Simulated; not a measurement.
Input and command of a plane-wave DFT calculation:

```yaml
crystal:
  lattice:
    - [1.5565709103, -4.9009609359, 0.0]
    - [1.5565709103, 4.9009609359, 0.0]
    - [0.0, 0.0, 7.2975860801]
  atoms:
    - { symbol: Ca, position: [0.74983703, 0.25016297, 0.25] }
    - { symbol: Ca, position: [0.25016297, 0.74983703, 0.75] }
    - { symbol: Rh, position: [0.0, 0.0, 0.5], spin: 0.52 }
    - { symbol: Rh, position: [0.0, 0.0, 0.0], spin: 0.52 }
    - { symbol: O, position: [0.07550895, 0.92449105, 0.25], spin: 0.17 }
    - { symbol: O, position: [0.92449105, 0.07550895, 0.75], spin: 0.17 }
    - { symbol: O, position: [0.37341133, 0.62658867, 0.44780441], spin: 0.12 }
    - { symbol: O, position: [0.62658867, 0.37341133, 0.55219559], spin: 0.12 }
    - { symbol: O, position: [0.37341133, 0.62658867, 0.05219559], spin: 0.12 }
    - { symbol: O, position: [0.62658867, 0.37341133, 0.94780441], spin: 0.12 }
basis:
  ecutwfc: 420
kpoints:
  mp_grid: { grid: [12, 12, 6] }
hamiltonian:
  xc: pbe
scf:
  occupations: { method: gaussian, width: 0.1 }
output:
  forces: true
  stress: true
  eigenvalues: true
  populations: true
magnetization:
  spin_polarized: true
relax:
  adjacent_minimum: "off"
  f_tol: 0.01
  max_steps: 40
```

```bash
dft run input.yaml --threads 2 --pin off --max-ram 5120MiB --backend cpu --events-out ev --progress --plain --runs-dir out
```

Processor: Arm Neoverse V1, 2 threads, on a host shared with other jobs.

How long does it run, and how much memory does it take?

About 3.8 min on 2 threads of Arm Neoverse V1, with other jobs on the host, peak memory 1.5 GiB. It solves 56 bands at 172 k points (the mesh reduced by the symmetry that the task leaves, which can be less than the crystal's) with about 2189 plane waves, in 27 SCF iterations over 3 ionic steps.
